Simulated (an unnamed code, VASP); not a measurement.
# TiPt: VASP beside the unnamed code

```
CELL_PARAMETERS angstrom
3.19200 0.00000 0.00000
0.00000 3.19200 0.00000
0.00000 0.00000 3.19200
ATOMIC_POSITIONS crystal
Pt 0.99665 0.01319 0.99677
Ti 0.48754 0.51089 0.48628
```

Change from the starting cell: atoms moved at random, drawn with an rms of 0.05 Å.

Alike in both runs: task single point; functional PBE; k mesh 8 × 8 × 8; occupations fermi-dirac, width 0.05 eV; no spin polarisation.

|  | VASP | unnamed code |
| --- | --- | --- |
| version | VASP 6.6.1 | unnamed code |
| potentials or method | VASP PAW PBE potentials, release 64 (Pt, Ti_sv) | unnamed-code PAW |
| plane-wave cutoff (eV) | 520 | 420 |
| valence electrons in the cell | 22 | 30 |

|  | VASP | unnamed code | unnamed code less VASP |
| --- | --- | --- | --- |
| gap on the k mesh at the Fermi level (eV) | none | none | - |
| pressure (GPa) | -2.1 | -1.8 | +0.22 |
| rms of the force components (eV/Å) | 0.062 | 0.063 | +0.0001 |

Atom by atom the forces differ by 0.000 eV/Å (rms over components). A gap of «none» marks a metal or a gap that the smearing closes. With one functional, cell and mesh, what is left measures potentials, basis and numerics. The two sets of potentials don't hold the same shells in valence.

Spin-orbit coupling is left out, which matters for the levels of Pt.

Run times:

- unnamed code: 5.5 s of wall time on 2 threads of an Intel Xeon Platinum 8259CL (Skylake/Cascade Lake), started by `dft run input.yaml --threads 2 --pin off --max-ram 5120MiB --backend cpu --events-out ev --progress --plain --runs-dir out`.

Each run was timed once on a host shared with other jobs, which can slow it. A run may also have computed things that aren't shown. The unnamed code was a development build.
